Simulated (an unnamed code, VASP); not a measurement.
One calculation of SnS, two programs

```
Sn S
1.0
     0.00000    3.22101    3.22101
     3.22101    0.00000    3.22101
     3.22101    3.22101    0.00000
Sn S
1 1
Direct
  0.00000 0.00000 0.00000
  0.25000 0.25000 0.25000
```

Change from the starting cell: volume scaled by 0.96.

Alike in both runs: task single point; functional PBE; k mesh 7 × 7 × 7; occupations fermi-dirac, width 0.05 eV; no spin polarisation.

|  | VASP | unnamed code |
| --- | --- | --- |
| version | VASP 6.6.1 | unnamed code |
| potentials or method | VASP PAW PBE potentials, release 64 (Sn_d, S) | unnamed-code PAW |
| plane-wave cutoff (eV) | 520 | 420 |
| valence electrons in the cell | 20 | 20 |

The unnamed code gave:

| Quantity | Value |
| --- | --- |
| gap on the k mesh at the Fermi level (eV) | 0.27 |
| least direct gap on the mesh (eV) | 0.72 |
| pressure (GPa) | 1.5 |

Q: Which values does VASP return?

A: gap on the k mesh at the Fermi level (eV): 0.28; least direct gap on the mesh (eV): 0.72; pressure (GPa): 1.4.

Caveats: spin-orbit coupling is left out, which moves the levels of the heavy elements; an odd mesh through Γ misses points on the zone boundary, where band edges often lie (VASP); odd divisions of the mesh miss points on the zone boundary, where band edges often lie, so the gap on the mesh can be too wide (unnamed code).

Cost of the runs:

|  | VASP | unnamed code |
| --- | --- | --- |
| wall time | not given | 1.3 s |
| run on | 1 core | 2 threads |
| processor | AMD EPYC 7R43 (Zen 3) | Arm Neoverse V1 |
| launch command | `mpirun -np 1 vasp_std > vasp.out` | `dft run input.yaml --threads 2 --pin off --max-ram 5120MiB --backend cpu --events-out ev --progress --plain --runs-dir out` |

Each run was timed once on a shared host, so it is rough. A run may also have computed things that aren't shown. The unnamed code was a development build. These times show the scale of the cost.
